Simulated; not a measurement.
Input and command of a calculation (plane waves; scalar-relativistic PAW potentials unless the input names others):

```yaml
crystal:
  lattice:
    - [3.2692385009, 0.0, 0.0]
    - [0.0, 3.2692385009, 0.0]
    - [0.0, 0.0, 3.2692385009]
  atoms:
    - { symbol: Sc, position: [0.5, 0.5, 0.5] }
    - { symbol: Al, position: [0.0, 0.0, 0.0] }
basis:
  ecutwfc: 420
kpoints:
  mp_grid: { grid: [14, 14, 14] }
hamiltonian:
  xc: pbe
scf:
  occupations: { method: gaussian, width: 0.15 }
  mixing: { algorithm: broyden, beta: 1.0, ndim: 1, preconditioner: none }
  max_iter: 100
output:
  forces: true
  eigenvalues: true
  stress: true
```

```bash
dft run input.yaml --threads 1 --pin off --max-ram 2560MiB --backend cpu --events-out ev --progress --plain --runs-dir out
```

Abridged log:
```
Pseudopotentials: kind: paw
Pseudopotential: Sc, paw, valence charge 11, recommended cutoff 420 eV (normal)
Pseudopotential: Al, paw, valence charge 3, recommended cutoff 420 eV (normal)
Functional definition: PBE
Crystal: 2 atoms, lattice volume = 34.941 Å³
Basis set: ecut = 420 eV, 691 PW (Γ), exchange–correlation on 48×48×48 points (8 copies of the dense FFT grid, shifted against one another)
Bands: 11, of which v1, the nominal top of the filled ones, is band 7 counted from 1 (6 counted from 0)
Symmetry: 48 space group operations
Space group: Pm-3m (ITA 221), of the structure as read, at distance tolerance 3.3e-5 Å
k-points: 120 of 2744
Initial density: superposition of atomic densities (neutral atoms: chi_scale 0, normalization atom), corrected by the library's trained network
Initial wavefunctions: pseudopotential atomic-orbital guess
Functional: x = pbe(κ = 0.804, μ = 0.21951497), c = pbe(β = 0.06672455)
SCF iter   1: F=—  HF=-2674.119181 eV  |F-HF|=—  |Δ(HF+E_count)|=         —  Δρ=1.98e-3  dr2=2.55e-3  ethr=1.77e-3  ⟨swp⟩=5.0  Hψ=6981  notcnv=0
SCF iter   2: F=—  HF=-2674.120624 eV  |F-HF|=—  |Δ(HF+E_count)|=   1.44e-3  Δρ=3.70e-3  dr2=7.87e-3  ethr=1.82e-5  ⟨swp⟩=2.0  Hψ=3093  notcnv=0  κ⁻¹=1.0e0(r=1)
SCF iter   3: F=—  HF=-2674.118192 eV  |F-HF|=—  |Δ(HF+E_count)|=   2.43e-3  Δρ=3.09e-4  dr2=2.54e-5  ethr=1.82e-5  ⟨swp⟩=2.0  Hψ=2127  notcnv=0  κ⁻¹=1.0e0(r=1)
SCF iter   4: F=—  HF=-2674.118182 eV  |F-HF|=—  |Δ(HF+E_count)|=   9.70e-6  Δρ=9.13e-5  dr2=1.98e-6  ethr=1.81e-7  ⟨swp⟩=2.0  Hψ=2174  notcnv=0  κ⁻¹=1.0e0(r=1)
SCF iter   5: F=—  HF=-2674.118181 eV  |F-HF|=—  |Δ(HF+E_count)|=   9.55e-7  Δρ=1.73e-5  dr2=2.10e-7  ethr=1.42e-8  ⟨swp⟩=2.0  Hψ=2160  notcnv=0  κ⁻¹=1.0e0(r=1)
SCF iter   6: F=—  HF=-2674.118181 eV  |F-HF|=—  |Δ(HF+E_count)|=   1.54e-7  Δρ=3.55e-5  dr2=7.11e-7  ethr=7.14e-10  ⟨swp⟩=5.0  Hψ=5814  notcnv=0  κ⁻¹=1.0e0(r=1)
SCF iter   7: F=-2674.118181 eV  HF=-2674.118181 eV  |F-HF|=1.15e-9  |Δ(HF+E_count)|=   2.19e-7  Δρ=2.16e-6  dr2=1.21e-9  ethr=7.14e-10  ⟨swp⟩=2.0  Hψ=4749  notcnv=0
SCF 1 converged in 7 iterations: F = -2674.118181 eV  dr2 = 1.21e-9
SCF converged after 7 iterations
Stability not checked: this state was not tested for a lower state beside it, because the mixer in use, unlike msr1, does not test its closes by its own steps (another_mixer; see scf.mixing.algorithm and scf.lower_state_search)
Free energy (F): -2674.118181 eV
Harris-Foulkes:  -2674.118181 eV  (|F-HF|=1.15e-9)
Internal energy: -2674.110431 eV  (E = F + TS)
E sigma→0 (E₀):  -2674.114306 eV
Entropy (-TS):   -0.007750 eV (-3.875 meV/atom)
Fermi energy:    10.717625 eV
--- Forces (eV/Å), atoms counted from 1 ---
  atom   1  Sc     0.00000000     0.00000000     0.00000000
  atom   2  Al     0.00000000     0.00000000     0.00000000
--- Stress (GPa, compression-positive) ---
        9.216727       0.000000       0.000000
        0.000000       9.216727       0.000000
        0.000000       0.000000       9.216727
  P = ⅓ Tr σ = 9.2167 GPa (92.167 kbar)
```

One setting here is unusual or wrong in general: mixing far too strong (scf.mixing: not typed → {"algorithm": "broyden", "beta": 1.0, "ndim": 1, "preconditioner": "none"}). For this cell it did little harm to the result: the run converged in 7 SCF iterations (reference: 6) with an energy at zero smearing within 0.01 meV/atom of the reference's, pressure 9.22 GPa, largest force 0.000 eV/Å, no gap on the mesh. A reference run from the same start on usual settings converged with pressure 9.22 GPa, largest force 0.000 eV/Å, no gap on the mesh.

Time: 2.8 s on 1 thread of Intel(R) Xeon(R) Processor @ 2.70GHz, on a shared host, peak memory 0.35 GiB.